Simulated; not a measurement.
# LiAg: pressure against volume scale

Periodic Kohn-Sham DFT of a crystal at fixed atoms, scaled to volume_scale times the given cell; pressure positive in compression, energy less spherical unpolarised free atoms, largest_vzz the field gradient of largest size among the nuclei. The results are calculated, by an electronic-structure code.

The cell before it is scaled or strained (space group Pm-3m, No. 221):
```
cell vectors (Å)
   3.1680     0.0000     0.0000
   0.0000     3.1680     0.0000
   0.0000     0.0000     3.1680
atoms (fractions of the cell vectors)
Li  0.00000  0.00000  0.00000
Ag  0.50000  0.50000  0.50000
```

Settings of every row: method all-electron PAW; functional LDA; relativity scalar; k mesh 13x13x13; filling fermi-dirac; smearing width 0.05 eV; nucleus gaussian.

Atom start moment: 0 on all atoms.

| row | volume scale | V (Å³/atom) | pressure (GPa) |
| --- | --- | --- | --- |
| 1 | 0.94 | 14.944 | -2.763 |
| 2 | 0.96 | 15.261 | -3.673 |
| 3 | 0.98 | 15.579 | ? |
| 4 | 0.99 | 15.738 | -4.828 |
| 5 | 1 | 15.897 | -5.165 |
| 6 | 1.01 | 16.056 | -5.476 |
| 7 | 1.02 | 16.215 | -5.77 |
| 8 | 1.04 | 16.533 | -6.3 |
| 9 | 1.06 | 16.851 | -6.761 |

Question: what pressure should row 3 give?

Worked fit of pressure. Take u = (V_r/V)^(2/3) − 1 with V_r = 15.977 Å³ an atom, which is twice the finite (Eulerian) strain; such expansions in the strain, on which the Birch-Murnaghan equation of state is built, carry the rest volume and the bulk modulus. The shown rows have u = 0.04557, 0.03104, 0.0101, 0.00335, -0.00328, -0.00981, -0.02255, -0.03488. Least squares give pressure = −5.3242 + 47.22 × u + 183.24 × u² + 304 × u³ GPa; a parabola predicts inner rows, each left out in turn, worse (root mean square 0.0048 against 0.00098 GPa). The rows lie off it by 0.000, 0.000, 0.000, -0.001, 0.001, 0.000, -0.001, 0.000. The withheld row has u = 0.01696, so the fit gives −5.3242 + 47.22 × (0.01696) + 183.24 × (0.01696)² + 304 × (0.01696)³ = -4.469 GPa.

The calculation gave -4.469 GPa. The fit meets it to the printed digit.

Cost: 9 timed runs behind this (inputs of 2 atoms) took 4 to 8.1 s of wall time each (median 5.2 s), on one thread of Arm Neoverse V2. Launch command: `dft run input.yaml --threads 1 --pin off --max-ram 3072MiB --backend cpu --events-out ev --progress --plain --runs-dir out`. The hosts were shared, and the program was a development build.
